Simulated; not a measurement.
Field gradients at the nuclei in Rb3MgH5

The cell is a computed structure from the Materials Project (it need not be an observed phase).

```
Rb Mg H
1.0
     8.07156    0.00000    0.00000
     0.00000    8.07156    0.00000
     0.00000    0.00000   12.32894
Rb Mg H
12 4 20
Cartesian
  0.0000 4.0358 6.0193
  4.0358 0.0000 0.1452
  4.0358 0.0000 6.3096
  0.0000 4.0358 12.1838
  5.5460 5.5460 9.2467
  6.5614 1.5102 9.2467
  1.5102 6.5614 9.2467
  2.5256 2.5256 9.2467
  6.5614 6.5614 3.0822
  5.5460 2.5256 3.0822
  2.5256 5.5460 3.0822
  1.5102 1.5102 3.0822
  0.0000 0.0000 6.1645
  4.0358 4.0358 6.1645
  4.0358 4.0358 0.0000
  0.0000 0.0000 0.0000
  0.0000 4.0358 8.9886
  4.0358 0.0000 9.5048
  4.0358 0.0000 3.3403
  0.0000 4.0358 2.8242
  3.2348 5.2717 7.2972
  4.8367 2.7999 7.2972
  5.2717 3.2348 11.1962
  1.2359 0.8010 7.2972
  6.8357 7.2706 7.2972
  0.8010 1.2359 11.1962
  7.2706 6.8357 11.1962
  2.7999 4.8367 11.1962
  0.8010 6.8357 5.0317
  7.2706 1.2359 5.0317
  6.8357 0.8010 1.1328
  2.7999 3.2348 5.0317
  1.2359 7.2706 1.1328
  4.8367 5.2717 1.1328
  3.2348 2.7999 1.1328
  5.2717 4.8367 5.0317
```

Atoms are numbered from 1 in the order listed; like atoms form one site, named after its first atom.

The numbers come from a DFT calculation (r2SCAN, plane waves and PAW, scalar-relativistic, 500 eV cutoff, Γ-centred 4×4×3 k-points, Fermi–Dirac smearing 0.02 eV).

C_Q = eQV_zz/h, which is 24.18 MHz for Q = 1 b and V_zz = 10²¹ V/m²; η = (V_xx − V_yy)/V_zz.

⁸⁷Rb: I = 3/2, Q = 133.5 mb; ²⁵Mg: I = 5/2, Q = 199.4 mb; H-2: I = 1, Q = 2.858 mb. Quadrupole moments are those of Pyykkö's year-2017 table.

Problem. Which values are expected at the nuclei?

Solution. 

| site | atoms (order as listed) | first shell | V_zz (10²¹ V/m²) | η | C_Q (MHz) |
| --- | --- | --- | --- | --- | --- |
| Rb1 | 1, 2, 3, 4 | 10 H at 2.97–3.69 Å | -2.24 | 0.00 | -7.22 |
| Rb5 | 5, 6, 7, 8, 9, 10, … | 8 H at 2.90–3.44 Å | -3.67 | 0.37 | -11.9 |
| Mg | 13, 14, 15, 16 | 4 H at 1.86 Å | -0.58 | 0.00 | -2.79 |
| H17 | 17, 18, 19, 20 | 6 Rb at 2.95–3.20 Å | -0.021 | 0.00 | -0.001 |
| H21 | 21, 22, 23, 24, 25, 26, … | 1 Mg at 1.86 Å; also 3 Rb at 2.90–3.08 Å | 0.45 | 0.03 | 0.031 |

An axis of threefold or higher order runs through Rb1, Mg and H17, so V_zz lies along it and η is zero. At H21 V_zz points along its bond to Mg (within 1°).

Without spin–orbit coupling (the program notes it for Rb) the gradients can shift by some per cent, and by up to a factor of two, as the program warns.

Timing: the run behind this (36 atoms in its input) took 1.9 min of wall time on one thread of Intel Xeon 6975P-C (Granite Rapids), with a peak memory of 2.2 GiB. Command: `dft run input.yaml --threads 1 --pin off --max-ram 2560MiB --backend cpu --events-out ev --progress --plain --runs-dir out`. The host was shared with other jobs. The program was a development build.
